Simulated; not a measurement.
Wanted: the native input for a run.

- Task: single point
- Functional: PBE
- Potentials or basis: built-in PAW
- Cutoff: 350 eV
- Density cutoff: 1400 eV
- k mesh: 4 × 8 × 5
- Occupations: fermi-dirac, width 0.05 eV
- Spin: no spin polarisation

Crystal: ZrO2.

```
CELL_PARAMETERS angstrom
7.66609 0.00000 0.00000
0.00000 3.44779 0.00000
0.00000 0.00000 5.42584
ATOMIC_POSITIONS crystal
Zr 0.16957 0.75000 0.85605
Zr 0.66957 0.75000 0.64395
Zr 0.33043 0.25000 0.35605
Zr 0.83043 0.25000 0.14395
O 0.89002 0.75000 0.89155
O 0.64336 0.25000 0.86905
O 0.14336 0.25000 0.63095
O 0.39002 0.75000 0.60845
O 0.60998 0.25000 0.39155
O 0.85664 0.75000 0.36905
O 0.35664 0.75000 0.13095
O 0.10998 0.25000 0.10845
```

Measurements of this composition are mostly on another form, of space group No. 14.

The input as run:

input.yaml

```yaml
crystal:
  lattice:
    - [7.66609213, 0.0, 0.0]
    - [0.0, 3.44778885, 0.0]
    - [0.0, 0.0, 5.42584038]
  atoms:
    - { symbol: Zr, position: [0.1695677, 0.75, 0.85604599] }
    - { symbol: Zr, position: [0.6695677, 0.75, 0.64395401] }
    - { symbol: Zr, position: [0.3304323, 0.25, 0.35604599] }
    - { symbol: Zr, position: [0.8304323, 0.25, 0.14395401] }
    - { symbol: O, position: [0.89001977, 0.75, 0.89155425] }
    - { symbol: O, position: [0.64336367, 0.25, 0.86905084] }
    - { symbol: O, position: [0.14336367, 0.25, 0.63094916] }
    - { symbol: O, position: [0.39001977, 0.75, 0.60844575] }
    - { symbol: O, position: [0.60998023, 0.25, 0.39155425] }
    - { symbol: O, position: [0.85663633, 0.75, 0.36905084] }
    - { symbol: O, position: [0.35663633, 0.75, 0.13094916] }
    - { symbol: O, position: [0.10998023, 0.25, 0.10844575] }
hamiltonian:
  xc: pbe
  pseudopotentials: { kind: paw }
kpoints:
  mp_grid: { grid: [4, 8, 5] }
scf:
  occupations: { method: fermi_dirac, width: 0.05 }
basis:
  ecutwfc: "350 eV"
output:
  forces: true
  stress: true
  eigenvalues: true
  write_density: true
  write_potential: true
  elf: true
  volumetric_format: npy
```

Potentials or basis: built-in PAW.

Run with:

```sh
$ dft run input.yaml --threads 4 --pin off --max-ram 11264MiB --backend cpu --events-out ev --progress --plain --runs-dir out
```

Results of the run:

| Property | Result |
| --- | --- |
| Pressure | 3.6 GPa |
| Largest force | 0.089 eV/Å |
| Band gap on the k mesh | 4.14 eV, indirect (least direct gap 4.35 eV) |

Caveat: odd divisions of the mesh miss points on the zone boundary, where band edges often lie, so the gap on the mesh can be too wide; the pressure holds a Pulay correction of +7.1 GPa for the finite cutoff; the cutoff lies under the one recommended for these potentials.

Run time: 7.5 s on 4 threads of Arm Neoverse V1, on a shared host, peak memory 0.6 GiB.
